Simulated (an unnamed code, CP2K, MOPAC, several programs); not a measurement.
Energy against volume for a 10-atom cell of K₃GaF₆ started from a crystallographic database, at fixed shape and fractional coordinates, computed by several methods (PBE and r2SCAN, where shown, with plane waves in the unnamed code); the cell shown is that of r2SCAN. With free coordinates or axes held, a curve is too stiff, and on another method's shape its minimum isn't the method's own volume. The symmetry is Fm-3m (No. 225, cubic); conventional cell a = 8.694 Å, 16.43 Å³ an atom. Around K lie 12 F at 3.09 Å; around K lie 6 F at 2.46 Å; around Ga lie 6 F at 1.89 Å; around F lie 1 Ga at 1.89 Å and 5 K at 2.46–3.09 Å. Calculated for a static, non-magnetic cell. Energies count from each curve's lowest point; fits are third-order Birch-Murnaghan.

```cif
data_structure
_symmetry_space_group_name_H-M 'Fm-3m'
_symmetry_Int_Tables_number 225
_cell_length_a 8.6940
_cell_length_b 8.6940
_cell_length_c 8.6940
_cell_angle_alpha 90.000
_cell_angle_beta 90.000
_cell_angle_gamma 90.000
_cell_volume 657.13
loop_
_atom_site_label
_atom_site_type_symbol
_atom_site_symmetry_multiplicity
_atom_site_Wyckoff_symbol
_atom_site_fract_x
_atom_site_fract_y
_atom_site_fract_z
_atom_site_occupancy
K1 K 8 c 0.25000 0.75000 0.75000 1
K2 K 4 a 0.00000 0.00000 0.00000 1
Ga1 Ga 4 b 0.50000 0.00000 0.00000 1
F1 F 24 e 0.28275 0.00000 0.00000 1
```

PM7 (MOPAC), on the shape of the cell shown, as a cluster of 40 atoms at the zone centre:
```csv
V (Å³/atom),E (meV/atom)
14.457,0.00
15.443,15.03
16.428,61.49
17.414,123.72
18.400,206.73
```
The lowest point is an end point, so the minimum isn't bracketed.

PBE/SZV (CP2K), on the shape of the cell shown:
```csv
V (Å³/atom),E (meV/atom)
14.457,252.92
15.443,133.34
16.428,59.49
17.414,17.31
18.400,0.00
```
The lowest point is an end point, so the minimum isn't bracketed.

PBE, on the shape of its own relaxed cell:
```
V (Å³/atom)  E (meV/atom)
     16.373         11.63
     16.896          2.72
     17.419          0.00
     17.941          2.27
     18.464          9.05
```
V₀ = 17.43 Å³ an atom and B₀ = 52 GPa.

light PBE (260 eV, its own mesh), on the shape of the cell shown:
```tsv
V (Å³/atom)	E (meV/atom)
15.114	99.97
15.771	72.92
16.428	141.07
17.085	0.00
17.743	34.29
18.400	32.61
```
The points scatter about a smooth fit, as a low cutoff and a light mesh can make them, so no fit is quoted.

**Question.** PBE/DZVP (CP2K), on the shape of the cell shown, gives
```
V (Å³/atom)  E (meV/atom)
     14.457        125.69
     15.443         50.98
     16.428         12.97
     17.414          0.00
     18.400          6.46
```
What equilibrium volume and bulk modulus follow?

**Answer.** V₀ = 17.53 Å³ an atom and B₀ = 52 GPa.

Wall times, where recorded: PBE single point in the unnamed code (11 runs, 10 atoms), 0.36 to 0.9 s each on 2 threads. They ran on AMD EPYC 9R45 (Zen 5). The times give a sense of scale. The hosts were shared, so the times are rough. The unnamed code was a development build.
